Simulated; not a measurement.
# Gradients around a point defect in ZnS with Mg replacing Zn

Defect: Mg replacing Zn, neutral cell, 32 atoms; a supercell of ZnS (space group P6_3mc) built from an entry of the Crystallography Open Database (COD), with all atoms left at the host's positions.

Space group P3m1 (No. 156); a = 7.6454, c = 12.5200 Å, γ = 120.00°.

| site | Wyckoff | site symmetry | x | y | z |
| --- | --- | --- | --- | --- | --- |
| Zn1 | 3d | .m. | 0.8333 | 0.6667 | 0.0000 |
| Zn3 | 1b | 3m. | 0.3333 | 0.6667 | 0.0000 |
| Zn5 | 3d | .m. | 0.8333 | 0.6667 | 0.5000 |
| Zn7 | 1b | 3m. | 0.3333 | 0.6667 | 0.5000 |
| Mg | 1a | 3m. | 0.0000 | 0.0000 | 0.2500 |
| Zn10 | 3d | .m. | 0.0000 | 0.5000 | 0.2500 |
| Zn13 | 3d | .m. | 0.1667 | 0.8333 | 0.7500 |
| Zn16 | 1c | 3m. | 0.6667 | 0.3333 | 0.7500 |
| S17 | 3d | .m. | 0.8333 | 0.6667 | 0.1875 |
| S19 | 1b | 3m. | 0.3333 | 0.6667 | 0.1875 |
| S21 | 3d | .m. | 0.8333 | 0.6667 | 0.6875 |
| S23 | 1b | 3m. | 0.3333 | 0.6667 | 0.6875 |
| S25 | 1a | 3m. | 0.0000 | 0.0000 | 0.4375 |
| S26 | 3d | .m. | 0.0000 | 0.5000 | 0.4375 |
| S29 | 3d | .m. | 0.1667 | 0.8333 | 0.9375 |
| S32 | 1c | 3m. | 0.6667 | 0.3333 | 0.9375 |

One atom of each set is listed.

Computed with an electronic-structure code: DFT, PBE, plane waves and PAW, scalar-relativistic, 420 eV cutoff, Γ-centred 3×3×2 k-points, Fermi–Dirac smearing 0.01 eV.

Conventions: |V_zz| ≥ |V_yy| ≥ |V_xx|, η = (V_xx − V_yy)/V_zz, C_Q = eQV_zz/h.

Moments used: Q(25Mg) = 199.4 mb; Q(33S) = -69.40 mb; Q(67Zn) = 122.0 mb.

The last gradient column comes from a run on the pure host: its own cell of 8 atoms at the same lattice, PBE, 10×10×3 k-points, atoms as given. Small differences can come from the two k-meshes.

Problem. List the sites by distance from the defect with their parameters.

Solution. The run is not spin-polarised.

```csv
site,atoms alike,distance (Å),to the next image (Å),V_zz (10²¹ V/m²),η,C_Q (MHz),V_zz (η) in the pure host
Mg,1,0.00,7.65,0.016,0.00,0.078,Zn 0.007 (0.00)
S17,3,2.34,5.89,-4.80,0.04,8.05,0.098 (0.00)
S25,1,2.35,8.00,-4.44,0.00,7.44,0.18 (0.00)
Zn10,3,3.82,3.82,0.081,0.57,0.238,0.007 (0.00)
Zn1,3,3.83,6.63,0.20,0.44,0.595,0.18 (0.00)
Zn5,3,3.83,6.63,0.13,0.13,0.371,0.18 (0.00)
S19,1,4.48,4.48,0.12,0.00,-0.206,0.098 (0.00)
S26,3,4.49,4.49,0.22,0.06,-0.363,0.18 (0.00)
S29,3,4.49,7.03,0.22,0.25,-0.368,0.18 (0.00)
S23,1,7.03,7.03,0.17,0.00,-0.283,0.098 (0.00)
Zn16,1,7.66,7.66,-0.027,0.00,-0.079,0.007 (0.00)
```

The nearest sites are listed, then the nearest (where missing) and the farthest of each element: 11 of 16 sites, with |V_zz| up to 0.22 on the others.

Against the pure host, among the host's own atoms, the gradient tensor moves most on S17 at 2.34 Å, by 4.77 along its most changed direction (V_zz from 0.098 to -4.80, now along another axis); on Zn16, the farthest listed (7.66 Å), it moves by 0.03. On S17 the largest value lies along another axis than in the host, so the two V_zz can't be compared directly. On S25 the defect's part outweighs the host's, and V_zz turns sign along the same axis.

The impurity has 4 S at 2.34–2.35 Å.

The defect repeats with the cell of 32 atoms, so it feels its images. Zn10, S19, S26, S23 and Zn16 lie about as near to a second image as to the first, so V_zz and η there (zeros too) aren't those beside a lone defect. The neighbours have not yet relaxed around the defect (largest force 0.74 eV/Å), and relaxing can change the values around it severalfold.

Cost: of two timed runs behind this (inputs of 8 to 32 atoms), the shorter needed 47 s of wall time and the longer 99 s, on one thread of Arm Neoverse N1 or Arm Neoverse V2. Launch command: `dft run input.yaml --threads 1 --pin off --max-ram 3072MiB --backend cpu --events-out ev --progress --plain --runs-dir out`. The machines were shared with other jobs. The program was a development build.
